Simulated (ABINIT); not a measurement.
Runs of ABINIT 10.8.3 (patched build) on SrMoO3. The structure is cubic, space group Pm-3m (No. 221). Conventional cell: a = 4.081 Å, b = 4.081 Å, c = 4.081 Å, α = 90.00°, β = 90.00°, γ = 90.00°. Mo (site symmetry m-3m) has 6 O at 2.04 Å as nearest neighbours. Around Sr (site symmetry m-3m) lie 12 O at 2.89 Å. Around O (site symmetry 4/mmm) lie 2 Mo at 2.04 Å. The cell is a database's computed one.

```tsv
task	level	potentials or basis	k mesh	cutoff (eV)	fine-grid cutoff	mesh quality	gap on the mesh (eV)	pressure (GPa)
band structure	WC	JTH PAW PBE v2.0	7 × 7 × 7	626	1224.51 eV	not flagged	none	(c)
band structure	AM05	JTH PAW PBE v2.0	7 × 7 × 7	626	1224.51 eV	not flagged	none	-15.1
band structure	rPW86PBE	JTH PAW PBE v2.0	7 × 7 × 7	626	1224.51 eV	not flagged	none	(a)
single point	PBEsol	JTH PAW PBE v2.0	3 × 3 × 3	626	1224.51 eV	coarse	none	-14.0
single point	LDA	JTH PAW LDA v2.0	9 × 9 × 9	626	1224.51 eV	not flagged	none	-20.6
single point	r2SCAN	JTH PAW PBE v2.0	3 × 3 × 3	762	1360.57 eV	coarse	none	-12.0
single point	PBE	JTH PAW PBE v2.0	9 × 9 × 9	626	1224.51 eV	not flagged	none	-10.2
band structure	HCTH407	JTH PAW PBE v2.0	7 × 7 × 7	626	1224.51 eV	not flagged	none	(b)
```

Alike in all rows: no spin polarisation; cell as given; smearing fermi-dirac 0.05 eV.

Problem. Fill in the values left out.

Solution. (a) -5.1; (b) -8.6; (c) -15.3.

Caveats: some runs use coarse meshes; the PAW data sets were made with another functional, which shifts forces and pressure a little (some runs); so large a pressure means that the cell lies far from this level's equilibrium, or that cutoff or potentials fall short (some runs); the potentials were made for another functional, which shifts forces and pressure (some runs).

A k mesh can miss the band edges, and the runs leave out spin-orbit coupling on Mo, Sr.

A gap of «none» marks a metal or a gap under the smearing width.

Timing: 8 timed runs behind this (inputs of 5 atoms) took 27 s to 3.1 min of wall time each (median 2 min), on one thread of Arm Neoverse V1. For example: PBEsol single point, 27 s; r2SCAN single point, 63 s; LDA single point, 96 s; WC band structure, 2.4 min; HCTH407 band structure, 2.5 min; AM05 band structure, 3.1 min. Launch command: `abinit run.abi > log 2>&1`. This isn't a like-for-like benchmark. The hosts were shared, so the times are rough.
